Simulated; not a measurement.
The system is SiC (Moissanite 3C).

```
Si C
1.0
     0.00000    2.17900    2.17900
     2.17900    0.00000    2.17900
     2.17900    2.17900    0.00000
Si C
1 1
Direct
  0.00000 0.00000 0.00000
  0.25000 0.25000 0.25000
```

A run of the program on this cell left the log below. Logs are shortened: lines on timing, memory, paths and dates and some standing lists are left out, and cuts for length are marked.

```text
DeckWarning: output.forces, output.stress, relax.cell or npt_langevin: where a Kohn–Sham band that disperses or a degenerate level is filled in part under the method tetrahedron, the forces or the stress that this run publishes need not agree with its energy (scf.occupations.method in the input reference, under Limitations); prefer a smearing scheme for the forces or the stress
DeckWarning: basis.ecutwfc = 1115.666836 eV, auto-derived from the records' recommended cutoffs: set by C (normal level)
PlacementWarning: RAYON_NUM_THREADS=2 ignored (pool sized by the plan → 2); use plan(threads=…)
RunWarning: the starting moments were not kept: the SCF closed with an absolute magnetisation of 5.5e-7 μB, where they sum to 0.5 μB in size (1 site). That is at most 0.1 of that sum. Measured as dr2_m measures the in/out step, that magnetisation stands 5.2e-14 eV from none, at or under the dr2_threshold of 1.0e-7 eV: it is no larger than a step whose dr2_m would equal this threshold. The system may hold no moment; this SCF show [...]
SCF   1  HF = -281.362483 eV  dr2 = 5.96e+00 eV
SCF   2  HF = -279.691077 eV  dr2 = 6.57e-01 eV
SCF   3  HF = -279.547842 eV  dr2 = 7.57e-02 eV
SCF   4  HF = -279.549037 eV  dr2 = 7.48e-04 eV
SCF   5  HF = -279.552558 eV  dr2 = 1.61e-04 eV
SCF   6  HF = -279.554369 eV  dr2 = 2.79e-05 eV
SCF   7  HF = -279.555316 eV  dr2 = 5.78e-07 eV
SCF   8  HF = -279.555842 eV  dr2 = 2.94e-07 eV
SCF   9  HF = -279.556531 eV  dr2 = 7.03e-09 eV
SCF  10  HF = -279.556549 eV  dr2 = 5.29e-08 eV
SCF  11  HF = -279.556549 eV  dr2 = 3.24e-08 eV
SCF  12  HF = -279.556549 eV  dr2 = 1.75e-11 eV
SCF  13  HF = -279.556549 eV  dr2 = 8.04e-14 eV
converged: True after 13 iterations
free energy -279.556549 eV, Fermi level 9.5005 eV
band_edges_ev
[ 9.50049 10.84941]
magnetization_mub
0.0
site_moments_mub
[-0.  0.]
forces_ev_ang
[[ 0. -0. -0.]
 [-0.  0.  0.]]
stress_gpa
[[ 3.43355  0.      -0.     ]
 [ 0.       3.43355  0.     ]
 [-0.       0.       3.43355]]
```

Q: What input gives this log?

A: Single point with PBE, collinear spin, ferromagnetic start. The files as run (others can give the same):

run.py
```python
import json

import ase.io
import numpy as np
import spglib

import dft as az

atoms = ase.io.read("SiC.cif")
cell, frac, numbers = spglib.find_primitive((atoms.cell[:], atoms.get_scaled_positions(), atoms.numbers), symprec=1e-5)
atoms = ase.Atoms(numbers, cell=cell, scaled_positions=frac, pbc=True)
atoms.set_initial_magnetic_moments([0.5, 0.0])

calculation = (
    az.Crystal.from_ase(atoms)
    .calculation()
    .kpoints(10, 10, 10)
    .functional("pbe")
    .pseudopotentials(kind="nc")
    .spin("collinear")
    .occupations(method="tetrahedron")
    .initial_density(chi_scale=0.1)
    .forces()
    .stress()
)
outcome = calculation.run(threads=2, events_out="events.jsonl")

report = outcome.report
for line in open("events.jsonl"):
    event = json.loads(line)
    if event["event"] == "scf_iter":
        d = event["data"]
        print(f"SCF {d['iter']:3d}  HF = {d['harris_foulkes_ev']:.6f} eV  dr2 = {d['dr2_ev']:.2e} eV")
    elif event["event"] in ("relax_step", "md_step"):
        d = event["data"]
        print(f"{event['event']} {d['step']:3d}  E = {d['lagrangian_ev']:.6f} eV")
np.set_printoptions(precision=5, suppress=True, linewidth=110)
print("converged:", report["converged"], "after", report["n_iterations"], "iterations")
print(f"free energy {report['free_energy_ev']:.6f} eV, Fermi level {report['fermi_energy_ev']:.4f} eV")
for key in ("band_edges_ev", "magnetization_mub", "site_moments_mub", "site_moments_nc_mub", "forces_ev_ang",
                "stress_gpa"):
    if report.get(key) is not None:
        print(key, np.array(report[key]), sep="\n")
```

SiC.cif
```cif
data_SiC
_cell_length_a 4.35800000
_cell_length_b 4.35800000
_cell_length_c 4.35800000
_cell_angle_alpha 90.00000000
_cell_angle_beta 90.00000000
_cell_angle_gamma 90.00000000
_space_group_name_H-M_alt 'F-43m'
_space_group_name_Hall 'F -4 2 3'
_space_group_IT_number 216
loop_
_space_group_symop_operation_xyz
'x,y,z'
'y,-x,-z'
'-x,-y,z'
'-y,x,-z'
'x,-y,-z'
'y,x,z'
'-x,y,-z'
'-y,-x,z'
'z,x,y'
'-z,y,-x'
'z,-x,-y'
'-z,-y,x'
'-z,x,-y'
'z,y,x'
'-z,-x,y'
'z,-y,-x'
'y,z,x'
'-x,-z,y'
'-y,z,-x'
'x,-z,-y'
'-y,-z,x'
'x,z,y'
'y,-z,-x'
'-x,z,-y'
'x,y+1/2,z+1/2'
'y,-x+1/2,-z+1/2'
'-x,-y+1/2,z+1/2'
'-y,x+1/2,-z+1/2'
'x,-y+1/2,-z+1/2'
'y,x+1/2,z+1/2'
'-x,y+1/2,-z+1/2'
'-y,-x+1/2,z+1/2'
'z,x+1/2,y+1/2'
'-z,y+1/2,-x+1/2'
'z,-x+1/2,-y+1/2'
'-z,-y+1/2,x+1/2'
'-z,x+1/2,-y+1/2'
'z,y+1/2,x+1/2'
'-z,-x+1/2,y+1/2'
'z,-y+1/2,-x+1/2'
'y,z+1/2,x+1/2'
'-x,-z+1/2,y+1/2'
'-y,z+1/2,-x+1/2'
'x,-z+1/2,-y+1/2'
'-y,-z+1/2,x+1/2'
'x,z+1/2,y+1/2'
'y,-z+1/2,-x+1/2'
'-x,z+1/2,-y+1/2'
'x+1/2,y,z+1/2'
'y+1/2,-x,-z+1/2'
'-x+1/2,-y,z+1/2'
'-y+1/2,x,-z+1/2'
'x+1/2,-y,-z+1/2'
'y+1/2,x,z+1/2'
'-x+1/2,y,-z+1/2'
'-y+1/2,-x,z+1/2'
'z+1/2,x,y+1/2'
'-z+1/2,y,-x+1/2'
'z+1/2,-x,-y+1/2'
'-z+1/2,-y,x+1/2'
'-z+1/2,x,-y+1/2'
'z+1/2,y,x+1/2'
'-z+1/2,-x,y+1/2'
'z+1/2,-y,-x+1/2'
'y+1/2,z,x+1/2'
'-x+1/2,-z,y+1/2'
'-y+1/2,z,-x+1/2'
'x+1/2,-z,-y+1/2'
'-y+1/2,-z,x+1/2'
'x+1/2,z,y+1/2'
'y+1/2,-z,-x+1/2'
'-x+1/2,z,-y+1/2'
'x+1/2,y+1/2,z'
'y+1/2,-x+1/2,-z'
'-x+1/2,-y+1/2,z'
'-y+1/2,x+1/2,-z'
'x+1/2,-y+1/2,-z'
'y+1/2,x+1/2,z'
'-x+1/2,y+1/2,-z'
'-y+1/2,-x+1/2,z'
'z+1/2,x+1/2,y'
'-z+1/2,y+1/2,-x'
'z+1/2,-x+1/2,-y'
'-z+1/2,-y+1/2,x'
'-z+1/2,x+1/2,-y'
'z+1/2,y+1/2,x'
'-z+1/2,-x+1/2,y'
'z+1/2,-y+1/2,-x'
'y+1/2,z+1/2,x'
'-x+1/2,-z+1/2,y'
'-y+1/2,z+1/2,-x'
'x+1/2,-z+1/2,-y'
'-y+1/2,-z+1/2,x'
'x+1/2,z+1/2,y'
'y+1/2,-z+1/2,-x'
'-x+1/2,z+1/2,-y'
loop_
_atom_site_label
_atom_site_type_symbol
_atom_site_symmetry_multiplicity
_atom_site_Wyckoff_symbol
_atom_site_fract_x
_atom_site_fract_y
_atom_site_fract_z
_atom_site_occupancy
Si1 Si 4 a 0.0000000000 0.0000000000 0.0000000000 1
C1 C 4 c 0.2500000000 0.2500000000 0.2500000000 1
```

Potentials or basis: as the typed override names.
The run is started by
```bash
$ python run.py
```

Caveat: with tetrahedron occupations forces and stress needn't match the slope of the energy; the starting moments weren't kept.

Cost: the PBE single point behind this (2 atoms in its input) needed 7.7 s on 2 threads of Arm Neoverse V1. The host was shared with other jobs. The program was a development build.
